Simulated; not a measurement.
# Response properties of CdTe (P6_3mc)

Conventional cell: a = 4.584 Å, b = 4.584 Å, c = 7.519 Å, α = 90.00°, β = 90.00°, γ = 120.00°. Around Cd (atom 1) lie 4 Te at 2.81 to 2.82 Å. Around Te (atom 3) lie 4 Cd at 2.81 to 2.82 Å.

The structure is one entry of a database and needn't be the stable phase. The program runs use the cell relaxed by PAW under their functional.

Question: What are its gap and electron mass? (PBEsol, all-electron LAPW, scalar-relativistic; a = 4.584, c = 7.519 Å; k mesh 6×6×4, fixed occupations, basis error target 1 meV/atom)

Answer: Kohn-Sham band edges (the gap between refined extrema, the direct gap on the fine mesh): gap = 0.68 eV, least direct gap = 0.68 eV, electron conductivity mass = 0.058 mₑ, ε∞ without local fields (PAW) = 9.25.

Question: How stiff is it? (PBEsol, all-electron LAPW, scalar-relativistic; a = 4.585, c = 7.518 Å; k mesh 6×6×4, strains of ±0.008, fixed occupations, basis error target 1 meV/atom)

Answer: Elastic moduli (Hill averages, relaxed ions; θ_D from sound speeds over directions): B = 41.0 GPa, G = 13.8 GPa, C11 = 60.4 GPa, C33 = 70.2 GPa, C44 = 11.5 GPa, ν = 0.349, θ_D = 158 K.

Question: How does it vibrate? (PBEsol, all-electron LAPW, scalar-relativistic; a = 4.585, c = 7.519 Å; k mesh 6×6×4, fixed occupations, basis error target 0.5 meV/atom; q mesh 1×1×1)

Answer: Harmonic phonons by finite displacements (no LO-TO term; negative means unstable): highest mode = 143 cm⁻¹, lowest optical at Γ = 27.2 cm⁻¹.

Question: How does it screen a field? (PBEsol, PAW on the program's default frozen-core files (fitted under PBE), scalar-relativistic; a = 4.585, c = 7.519 Å; k mesh 6×6×4, fixed occupations, cutoff 420 eV)

Answer: Dielectric response and Born charges by linear response (direction means): ε∞ = 8.67, largest |Z*| = 2.13 e, ε₀ = 11.4.

Question: How much do local fields and the kernel change ε∞?

Answer: From 9.25 (independent particles) to 8.67 (linear response), -6 %. The two sums use different k meshes, so a part of a few per cent can be the mesh's.

Known limits: no spin-orbit coupling on heavy atoms (band edges); semilocal gaps are low, and light masses and ε∞ follow the gap (band edges); constants at zero field, no piezoelectric stiffening (moduli); zone-boundary modes aren't tested (phonons, field response); frozen-core PAW files fitted under PBE, their cores solved anew for the functional of the run (field response); field response not resolved by the mesh (field response); semilocal gaps are low, so ε∞ comes out large.

Time and hardware: 6 of the runs behind this took 39 s to 8.8 min of wall time each (median 3.6 min), on 1 to 2 threads of AMD EPYC 9R45 (Zen 5) or Arm Neoverse V1. Among them: PBEsol phonon run (2 runs), 2.6 to 3.3 min each on one thread; PBEsol band structure (2 runs, 4 atoms), 4 to 8.8 min each on 2 threads; PBEsol elastic-constant run (4 atoms), 7.9 min on 2 threads. Launch command of the longest: `dft run input.yaml --threads 2 --pin off --max-ram 6144MiB --backend cpu --events-out ev --progress --plain --runs-dir out`. The times give a sense of scale, and aren't a controlled comparison. The hosts were shared, so the times are rough. The program was a development build.
